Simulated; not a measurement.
# TiNi: single point with PBE

TiNi:

```
Ni Ti
1.0
     2.98807    0.00000    0.00000
     0.00000    2.98807    0.00000
     0.00000    0.00000    2.98807
Ni Ti
1 1
Direct
  0.00000 0.00000 0.00000
  0.50000 0.50000 0.50000
```

The cell comes from a database or a generator and needn't be the stable form of this composition.

- Program: an electronic-structure code
- Task: single point
- Functional: PBE
- Potentials or basis: built-in PAW
- Cutoff: 420 eV (not typed: the program's choice for these potentials)
- k mesh: 9 × 9 × 9
- Occupations: fermi-dirac, width 0.05 eV
- Spin: collinear spin, ferromagnetic start
- Starting moments: [1.0, 1.0] μB

```json
{"Pressure": "3.8 GPa", "Band gap on the k mesh": "none (metal or under the smearing width)", "Net moment": "0.00 μB per cell", "Absolute moment": "0.00 μB per cell"}
```

Levels at points of the mesh, in eV from the Fermi level:
Spin up:
```csv
k point,band 11,band 12,band 13,band 14,band 15,band 16,band 17,band 18,band 19,band 20
"(0.00, 0.00, 0.00)",-3.93,-2.02,-2.02,-2.02,0.44,0.44,2.59,2.59,2.59,8.65
```
Spin down:
```csv
k point,band 11,band 12,band 13,band 14,band 15,band 16,band 17,band 18,band 19,band 20
"(0.00, 0.00, 0.00)",-3.93,-2.02,-2.02,-2.02,0.44,0.44,2.59,2.59,2.59,8.65
```

It took 2.3 s on 2 threads of Arm Neoverse V1 (shared host), peak memory 0.31 GiB.

Caveat: the starting moments weren't kept.
